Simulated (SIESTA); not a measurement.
Crystal: TiSe.

```
Se Ti
1.0
     3.55900    0.00000    0.00000
    -1.77950    3.08218    0.00000
     0.00000    0.00000    6.22000
Se Ti
2 2
Direct
  0.65652 0.33864 0.74700
  0.33367 0.65990 0.24808
  0.99902 0.99529 0.50362
  0.98731 0.00609 0.99872
```

The cell isn't the ideal one: atoms moved at random, drawn with an rms of 0.05 Å.

Base run:

| Property | Result |
| --- | --- |
| Program | SIESTA 5.4.2 |
| Functional | PBE |
| Potentials or basis | PseudoDojo 0.4 standard (PBE files) |
| Basis | DZP (energy shift 0.003 Ry; two zetas on semicore shells) |
| Grid cutoff | 800 Ry |
| Energy shift | 0.003 Ry |
| k mesh | 9 × 9 × 5 |
| Occupations | fermi-dirac, width 0.05 eV |
| Spin | no spin polarisation |

Its results: band gap on the k mesh none (metal or under the smearing width); pressure 7.6 GPa; largest force 0.536 eV/Å.

**Question.** The run is repeated on the same cell with these changes: functional from PBE to PBEsol; potentials or basis from PseudoDojo 0.4 standard (PBE files) to PseudoDojo 0.4 standard (PBEsol files). What comes out?

**Answer.** Band gap on the k mesh none (metal or under the smearing width); pressure 2.5 GPa; largest force 0.521 eV/Å.

Caveats: the basis of atomic orbitals isn't converged, which shifts pressures, moduli and gaps.

Wall-clock times with 4 atoms in the input: PBEsol single point, 1.8 min; PBE single point, 2 min. They ran on one thread of Arm Neoverse V1. Launch command: `siesta TiSe.fdf > TiSe.out 2>&1`. This isn't a like-for-like benchmark. The hosts were shared with other jobs.
